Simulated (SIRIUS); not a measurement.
# ScF3 (Pm-3m) in SIRIUS: a series of runs

Aim: see how the results for ScF3 move with the level of theory and the settings. Levels: LDA, PBEsol. Tasks: band structure.

All numbers are computed with SIRIUS 7.12.0; they aren't measurements. Logs are shortened: lines on timing, memory, paths and dates and some standing lists are left out, and cuts for length are marked. The log counts tension as positive stress, the text compression.

**1. The crystal as given**

Symmetry: Pm-3m, No. 221, cubic system. Conventional cell: a = 4.012 Å, b = 4.012 Å, c = 4.012 Å, α = 90.00°, β = 90.00°, γ = 90.00°. Sc (site symmetry m-3m) is surrounded by 6 F at 2.01 Å. F (site symmetry 4/mmm) has 2 Sc at 2.01 Å as nearest neighbours.

**2. Band structure, LDA**

Contents of sirius.json:

```json
{
  "control": {
    "processing_unit": "cpu",
    "verbosity": 2,
    "num_bands_to_print": 25,
    "print_forces": true,
    "print_stress": true
  },
  "parameters": {
    "electronic_structure_method": "pseudopotential",
    "xc_functionals": ["XC_LDA_X", "XC_LDA_C_PW"],
    "gk_cutoff": 9.2,
    "pw_cutoff": 18.4,
    "ngridk": [3, 3, 3],
    "shiftk": [0, 0, 0],
    "smearing": "fermi_dirac",
    "smearing_width": 0.0018374661,
    "num_bands": 25,
    "num_mag_dims": 0,
    "num_dft_iter": 100,
    "energy_tol": 1e-08,
    "density_tol": 1e-06
  },
  "iterative_solver": {
    "type": "davidson",
    "min_tolerance": 1e-10
  },
  "mixer": {
    "type": "anderson",
    "beta": 0.7,
    "max_history": 8
  },
  "settings": {
    "tol_ne": 1e-10,
    "pseudo_grid_cutoff": 6.5
  },
  "unit_cell": {
    "lattice_vectors": [
      [1.0, 0.0, 0.0],
      [0.0, 1.0, 0.0],
      [0.0, 0.0, 1.0]
    ],
    "lattice_vectors_scale": 7.5824315888,
    "atom_coordinate_units": "lattice",
    "atom_types": ["Sc", "F"],
    "atom_files": {
      "F": "F.json",
      "Sc": "Sc.json"
    },
    "atoms": {
      "Sc": [
        [0.0, 0.0, 0.0]
      ],
      "F": [
        [0.0, 0.0, 0.5],
        [0.0, 0.5, 0.0],
        [0.5, 0.0, 0.0]
      ]
    }
  }
}
```

Contents of bands_input.json:

```json
{
  "control": {
    "processing_unit": "cpu",
    "verbosity": 1,
    "num_bands_to_print": 25,
    "print_forces": true,
    "print_stress": true
  },
  "parameters": {
    "electronic_structure_method": "pseudopotential",
    "xc_functionals": ["XC_LDA_X", "XC_LDA_C_PW"],
    "gk_cutoff": 9.2,
    "pw_cutoff": 18.4,
    "ngridk": [3, 3, 3],
    "shiftk": [0, 0, 0],
    "smearing": "fermi_dirac",
    "smearing_width": 0.0018374661,
    "num_bands": 25,
    "num_mag_dims": 0,
    "num_dft_iter": 100,
    "energy_tol": 1e-08,
    "density_tol": 1e-06
  },
  "iterative_solver": {
    "type": "davidson",
    "min_tolerance": 1e-10,
    "energy_tolerance": 1e-09,
    "num_steps": 60
  },
  "mixer": {
    "type": "anderson",
    "beta": 0.7,
    "max_history": 8
  },
  "settings": {
    "tol_ne": 1e-10,
    "pseudo_grid_cutoff": 6.5
  },
  "unit_cell": {
    "lattice_vectors": [
      [1.0, 0.0, 0.0],
      [0.0, 1.0, 0.0],
      [0.0, 0.0, 1.0]
    ],
    "lattice_vectors_scale": 7.5824315888,
    "atom_coordinate_units": "lattice",
    "atom_types": ["Sc", "F"],
    "atom_files": {
      "F": "F.json",
      "Sc": "Sc.json"
    },
    "atoms": {
      "Sc": [
        [0.0, 0.0, 0.0]
      ],
      "F": [
        [0.0, 0.0, 0.5],
        [0.0, 0.5, 0.0],
        [0.5, 0.0, 0.0]
      ]
    }
  },
  "kpoints_rel": {
    "G": [0.0, 0.0, 0.0],
    "X": [0.0, 0.5, 0.0],
    "M": [0.5, 0.5, 0.0],
    "R": [0.5, 0.5, 0.5]
  },
  "kpoints_path": ["G", "X", "M", "G", "R", "X"]
}
```

Potentials or basis: PseudoDojo 0.4.1 PBE standard (scalar relativistic).

Launch:

```console
$ upf_to_json F.upf
$ upf_to_json Sc.upf
$ OMP_NUM_THREADS=4 sirius.scf --input=sirius.json --output=out.json --task=0
$ OMP_NUM_THREADS=4 sirius.scf --input=bands_input.json --task=2
```

What it wrote:

```text
[info] SIRIUS version : 7.12.0
[info] number of MPI ranks           : 1
[info] MPI grid                      : 1 1
[info] maximum number of OMP threads : 4
[fft] FFT context for density and potential
[fft] =====================================
[fft]   comm size                             : 1
[fft]   plane wave cutoff                     : 18.4
[fft]   grid size                             : 48 48 48   total : 110592
[fft]   grid limits                           : -23 24   -23 24   -23 24
[fft]   number of G-vectors within the cutoff : 22981
[fft]   local number of G-vectors             : 22981
[fft]   number of G-shells                    : 1210
[fft] FFT context for coarse grid
[fft] =====================================
[fft]   comm size                             : 1
[fft]   plane wave cutoff                     : 18.4
[fft]   grid size                             : 48 48 48   total : 110592
[fft]   grid limits                           : -23 24   -23 24   -23 24
[fft]   number of G-vectors within the cutoff : 22981
[fft]   local number of G-vectors             : 22981
[fft]   number of G-shells                    : 1210
[unit cell] lattice vectors
[unit cell]   a1 :       7.5824315888      0.0000000000      0.0000000000
[unit cell]   a2 :       0.0000000000      7.5824315888      0.0000000000
[unit cell]   a3 :       0.0000000000      0.0000000000      7.5824315888
[unit cell] reciprocal lattice vectors
[unit cell]   b1 :       0.8286504446      0.0000000000      0.0000000000
[unit cell]   b2 :       0.0000000000      0.8286504446      0.0000000000
[unit cell]   b3 :       0.0000000000      0.0000000000      0.8286504446
[unit cell] unit cell volume :       435.93877748 [a.u.^3]
[unit cell] 1/sqrt(omega)    :         0.04789468
[unit cell] MT volume        :         0.00000000 ( 0.00%)
[unit cell] IT volume        :       435.93877748 (100.00%)
[unit cell] number of atom types : 2
[unit cell] type id : 0 symbol : Sc mt_radius :  16.610000 num_atoms : 1
[unit cell] type id : 1 symbol :  F mt_radius :   8.310000 num_atoms : 3
[unit cell] total number of atoms : 4
[unit cell] number of symmetry classes : 2
[unit cell] number of PAW atoms : 0
[unit cell] atom id  type id  class id             position                      vector_field
[unit cell] ------------------------------------------------------------------------------------------
[unit cell]      0        0        0      0.00000   0.00000   0.00000      0.00000   0.00000   0.00000
[unit cell]      1        1        1      0.00000   0.00000   0.50000      0.00000   0.00000   0.00000
[unit cell]      2        1        1      0.00000   0.50000   0.00000      0.00000   0.00000   0.00000
[unit cell]      3        1        1      0.50000   0.00000   0.00000      0.00000   0.00000   0.00000
[unit cell] atom id         position (Cartesian, a.u.)
[unit cell] ---------------------------------------------
[unit cell]      0       0.000000    0.000000    0.000000
[unit cell]      1       0.000000    0.000000    3.791216
[unit cell]      2       0.000000    3.791216    0.000000
[unit cell]      3       3.791216    0.000000    0.000000
[unit cell] class id : 0 atom id : 0
[unit cell] class id : 1 atom id : 1 2 3
[unit cell] minimum bond length:     3.791216
[unit cell] total number of pseudo wave-functions: 22
[sym] space group number   : 221
[sym] international symbol : Pm-3m
[sym] Hall symbol          : -P 4 2 3
[sym] space group transformation matrix :
[sym]   1.0000  0.0000  0.0000
[sym]   0.0000  1.0000  0.0000
[sym]   0.0000  0.0000  1.0000
[sym] space group origin shift :
[sym]   0.0000  0.0000  0.0000
[sym] number of space group operations  : 48
[sym] number of magnetic group operations : 48
[sym] metric tensor error: 0.0000e+00
[sym] rotation matrix error: 0.0000e+00
[... 300 lines left out ...]
[find] bands are converged : true
[find] iterative solver converged : false
[find] +------------------------------+
[find] | SCF iteration  16 out of 100|
[find] +------------------------------+
[diagonalize] iterative solver tolerance (occupied, empty): 4.47038e-08 4.47038e-08
[diagonalize] average number of iterations: 2.75
[diagonalize] Lowest band energies
[diagonalize] ik:    0   -1.694102   -0.913790   -0.913790   -0.913790   -0.753908   -0.744073   -0.744073   -0.083991   -0.083991   -0.083991   -0.040770   -0.040770   -0.040770   -0.039208   -0.039208   -0.039208    0.212489    0.212489    0.212489    0.258019    0.278377    0.278377    0.562759    0.562759    0.597212
[diagonalize] ik:    1   -1.693961   -0.927214   -0.913661   -0.913661   -0.750633   -0.743923   -0.721150   -0.120537   -0.079305   -0.079305   -0.061957   -0.055817   -0.055817   -0.044312   -0.039534   -0.039534    0.213678    0.238445    0.238445    0.279262    0.300224    0.331967    0.441761    0.595090    0.614074
[diagonalize] ik:    2   -1.693821   -0.927100   -0.927015   -0.913533   -0.747237   -0.721815   -0.720358   -0.120823   -0.118572   -0.093914   -0.075123   -0.056802   -0.052982   -0.052975   -0.052319   -0.026133    0.239161    0.239897    0.258947    0.297789    0.353988    0.356198    0.463608    0.480657    0.590610
[diagonalize] ik:    3   -1.693681   -0.926985   -0.926860   -0.926860   -0.722720   -0.720222   -0.720222   -0.120995   -0.117925   -0.117925   -0.094393   -0.091155   -0.091155   -0.027555   -0.027555   -0.024577    0.259042    0.260536    0.260536    0.357016    0.357016    0.382551    0.477605    0.501366    0.501366
[find] Charges and magnetic moments
[find] --------------------------------------------------------------------------------
[find] total charge          : 32.000000
[find] Energy
[find] --------------------------------------------------------------------------------
[find] valence_eval_sum               :     -14.59436319
[find] <rho|V^{XC}>                   :     -26.54569294
[find] <rho|E^{XC}>                   :     -24.20321870
[find] <mag|B^{XC}>                   :       0.00000000
[find] <rho|V^{H}>                    :      91.25897394
[find] one-electron contribution      :     -79.30764419 (Ha),    -158.61528838 (Ry)
[find] hartree contribution           :      45.62948697
[find] xc contribution                :     -24.20321870
[find] ewald contribution             :     -64.35783615
[find] PAW contribution               :       0.00000000
[find] smearing (-TS)                 :      -0.00000000
[find] SCF correction                 :       0.00000097
[find] Total energy                   :    -122.23921111 (Ha),    -244.47842222 (Ry)
[find] Free energy (E-TS)             :    -122.23921111 (Ha),    -244.47842222 (Ry)
[find] band gap (eV)                  :       6.45090100
[find] Efermi                         :       0.03703007
[find] iteration : 16, RMS (target) : 5.2818e-07 (1.0000e-06) , energy difference (target) : -2.1600e-12 (1.0000e-08)
[find] bands are converged : true
[find] iterative solver converged : false
[find] converged after 17 SCF iterations!
[find] Charges and magnetic moments
[find] --------------------------------------------------------------------------------
[find] total charge          : 32.000000
[find] Energy
[find] --------------------------------------------------------------------------------
[find] valence_eval_sum               :     -14.59436319
[find] <rho|V^{XC}>                   :     -26.54569294
[find] <rho|E^{XC}>                   :     -24.20321870
[find] <mag|B^{XC}>                   :       0.00000000
[find] <rho|V^{H}>                    :      91.25897394
[find] one-electron contribution      :     -79.30764419 (Ha),    -158.61528838 (Ry)
[find] hartree contribution           :      45.62948697
[find] xc contribution                :     -24.20321870
[find] ewald contribution             :     -64.35783615
[find] PAW contribution               :       0.00000000
[find] smearing (-TS)                 :      -0.00000000
[find] SCF correction                 :       0.00000097
[find] Total energy                   :    -122.23921111 (Ha),    -244.47842222 (Ry)
[find] Free energy (E-TS)             :    -122.23921111 (Ha),    -244.47842222 (Ry)
[find] band gap (eV)                  :       6.45090100
[find] Efermi                         :       0.03703007
[ground_state] === stress tensor components [kbar] ===
[ground_state] === stress_kin ===
[ground_state] -29408.920536    0.000000    0.000000
[ground_state]     0.000000-29408.920536    0.000000
[ground_state]     0.000000    0.000000-29408.920536
[ground_state] === stress_har ===
[ground_state] -10264.940465    0.000000   -0.000000
[ground_state]     0.000000-10264.940465   -0.000000
[ground_state]    -0.000000   -0.000000-10264.940465
[ground_state] === stress_ewald ===
[ground_state] 14478.123696    0.000000    0.000000
[ground_state]     0.00000014478.123696    0.000000
[ground_state]     0.000000    0.00000014478.123696
[ground_state] === stress_vloc ===
[ground_state] 18467.837808    0.000000    0.000000
[ground_state]     0.00000018467.837808   -0.000000
[ground_state]     0.000000   -0.00000018467.837808
[ground_state] === stress_xc ===
[ground_state]  1580.909204    0.000000    0.000000
[ground_state]     0.000000 1580.909204    0.000000
[ground_state]     0.000000    0.000000 1580.909204
[ground_state] === stress_core ===
[ground_state]  3215.028727    0.000000    0.000000
[ground_state]     0.000000 3215.028727    0.000000
[ground_state]     0.000000    0.000000 3215.028727
[ground_state] === stress_nonloc ===
[ground_state]  1956.712546    0.000000   -0.000000
[ground_state]     0.000000 1956.712546    0.000000
[ground_state]    -0.000000    0.000000 1956.712546
[ground_state] === stress_us_nl ===
[ground_state]  1956.712546    0.000000   -0.000000
[ground_state]     0.000000 1956.712546    0.000000
[ground_state]    -0.000000    0.000000 1956.712546
[ground_state] === stress_total ===
[ground_state]    24.750980    0.000000   -0.000000
[ground_state]     0.000000   24.750980    0.000000
[ground_state]    -0.000000    0.000000   24.750980
[ground_state] ==== total Forces in Ha/bohr =====
[ground_state] atom:    0, force:       0.0000000      0.0000000      0.0000000
[ground_state] atom:    1, force:       0.0000000      0.0000000      0.0000000
[ground_state] atom:    2, force:       0.0000000      0.0000000      0.0000000
[ground_state] atom:    3, force:       0.0000000      0.0000000      0.0000000
[ground_state] ==== ultrasoft contribution from Qij =====
[ground_state] atom:    0, force:       0.0000000      0.0000000      0.0000000
[ground_state] atom:    1, force:       0.0000000      0.0000000      0.0000000
[ground_state] atom:    2, force:       0.0000000      0.0000000      0.0000000
[ground_state] atom:    3, force:       0.0000000      0.0000000      0.0000000
[ground_state] ==== non-local contribution from Beta-projector =====
[ground_state] atom:    0, force:       0.0000000      0.0000000      0.0000000
[ground_state] atom:    1, force:       0.0000000      0.0000000      0.0000000
[ground_state] atom:    2, force:       0.0000000      0.0000000      0.0000000
[ground_state] atom:    3, force:       0.0000000      0.0000000      0.0000000
[ground_state] ==== contribution from local potential =====
[ground_state] atom:    0, force:       0.0000000      0.0000000      0.0000000
[ground_state] atom:    1, force:       0.0000000      0.0000000      0.0000000
[ground_state] atom:    2, force:       0.0000000      0.0000000      0.0000000
[ground_state] atom:    3, force:       0.0000000      0.0000000      0.0000000
[ground_state] ==== contribution from core density =====
[ground_state] atom:    0, force:       0.0000000      0.0000000      0.0000000
[ground_state] atom:    1, force:       0.0000000      0.0000000      0.0000000
[ground_state] atom:    2, force:       0.0000000      0.0000000      0.0000000
[ground_state] atom:    3, force:       0.0000000      0.0000000      0.0000000
[ground_state] ==== Ewald forces from ions =====
[ground_state] atom:    0, force:       0.0000000      0.0000000      0.0000000
[ground_state] atom:    1, force:       0.0000000      0.0000000      0.0000000
[ground_state] atom:    2, force:       0.0000000      0.0000000      0.0000000
[ground_state] atom:    3, force:       0.0000000      0.0000000      0.0000000
[~DFT_ground_state] local op. applied: 3468
[~DFT_ground_state] evp. work count: 558.451
[~DFT_ground_state] number of iterative solver steps: 153
```

Wall time 1.8 min (4 threads of Intel Xeon at 2.50GHz (Skylake/Cascade Lake), shared host); peak memory 1.2 GiB.

Results:

* Free energy: -3326.2984 eV
* Pressure: -2.5 GPa
* Band gap on the k mesh: 6.45 eV, indirect (least direct gap 6.85 eV)
* Band gap along the path: 6.30 eV, indirect (least direct gap 6.85 eV)

Levels at the corners of the path, in eV from the valence-band top:
```tsv
point	band 12	band 13	band 14	band 15	band 16	band 17	band 18	band 19	band 20	band 21
Γ	-0.60	-0.60	-0.55	-0.55	-0.55	6.30	6.30	6.30	7.53	8.09
X	-1.19	-1.19	-0.72	-0.56	-0.56	6.34	7.24	7.24	8.12	9.24
M	-1.16	-1.16	-0.98	-0.98	-0.01	7.28	7.28	7.94	8.77	10.97
Γ	-0.60	-0.60	-0.55	-0.55	-0.55	6.30	6.30	6.30	7.53	8.09
R	-2.32	-2.32	0.00	0.00	0.00	7.99	7.99	7.99	10.98	10.98
X	-1.19	-1.19	-0.72	-0.56	-0.56	6.34	7.24	7.24	8.12	9.24
```

Caveat: the k mesh is coarse (spacing up to 0.52 Å⁻¹), so the values aren't converged; the potentials were made for another functional, which shifts forces and pressure; the mesh misses the band edges, which the band path finds closer together. Expect the measured gap to be larger: semilocal functionals such as LDA lack the derivative discontinuity.

**3. Band structure, PBEsol**

Changes to sirius.json since step 2:

```diff
@@ -10,3 +10,3 @@
     "electronic_structure_method": "pseudopotential",
-    "xc_functionals": ["XC_LDA_X", "XC_LDA_C_PW"],
+    "xc_functionals": ["XC_GGA_X_PBE_SOL", "XC_GGA_C_PBE_SOL"],
     "gk_cutoff": 9.2,
@@ -38,7 +38,6 @@
     "lattice_vectors": [
-      [1.0, 0.0, 0.0],
-      [0.0, 1.0, 0.0],
-      [0.0, 0.0, 1.0]
+      [7.582431588755, 0.0, 0.0],
+      [0.0, 7.582431588755, 0.0],
+      [0.0, 0.0, 7.582431588755]
     ],
-    "lattice_vectors_scale": 7.5824315888,
     "atom_coordinate_units": "lattice",
```

Changes to bands_input.json since step 2:

```diff
@@ -10,3 +10,3 @@
     "electronic_structure_method": "pseudopotential",
-    "xc_functionals": ["XC_LDA_X", "XC_LDA_C_PW"],
+    "xc_functionals": ["XC_GGA_X_PBE_SOL", "XC_GGA_C_PBE_SOL"],
     "gk_cutoff": 9.2,
@@ -40,7 +40,6 @@
     "lattice_vectors": [
-      [1.0, 0.0, 0.0],
-      [0.0, 1.0, 0.0],
-      [0.0, 0.0, 1.0]
+      [7.582431588755, 0.0, 0.0],
+      [0.0, 7.582431588755, 0.0],
+      [0.0, 0.0, 7.582431588755]
     ],
-    "lattice_vectors_scale": 7.5824315888,
     "atom_coordinate_units": "lattice",
```

Potentials or basis: PseudoDojo 0.4.1 PBE standard (scalar relativistic).

Launch:

```console
$ upf_to_json F.upf
$ upf_to_json Sc.upf
$ OMP_NUM_THREADS=4 sirius.scf --input=sirius.json --output=out.json --task=0
$ OMP_NUM_THREADS=4 sirius.scf --input=bands_input.json --task=2
```

Wall time 85 s (4 threads of Intel Xeon at 2.50GHz (Skylake/Cascade Lake), shared host); peak memory 1.2 GiB.

Results (log left out):

```yaml
Free_energy: -3329.2163 eV
Pressure: 0.6 GPa
Band_gap_on_the_k_mesh: 6.48 eV, indirect (least direct gap 6.87 eV)
Band_gap_along_the_path: 6.33 eV, indirect (least direct gap 6.87 eV)
```

Levels at the corners of the path, in eV from the valence-band top:
```tsv
point	band 14	band 15	band 16	band 17	band 18	band 19
Γ	-0.54	-0.54	-0.54	6.33	6.33	6.33
X	-0.70	-0.55	-0.55	6.37	7.23	7.23
M	-0.94	-0.94	0.00	7.27	7.27	7.91
Γ	-0.54	-0.54	-0.54	6.33	6.33	6.33
R	0.00	0.00	0.00	7.95	7.95	7.95
X	-0.70	-0.55	-0.55	6.37	7.23	7.23
```

Caveat: the k mesh is coarse (spacing up to 0.52 Å⁻¹), so the values aren't converged; the potentials were made for another functional, which shifts forces and pressure; the mesh misses the band edges, which the band path finds closer together.
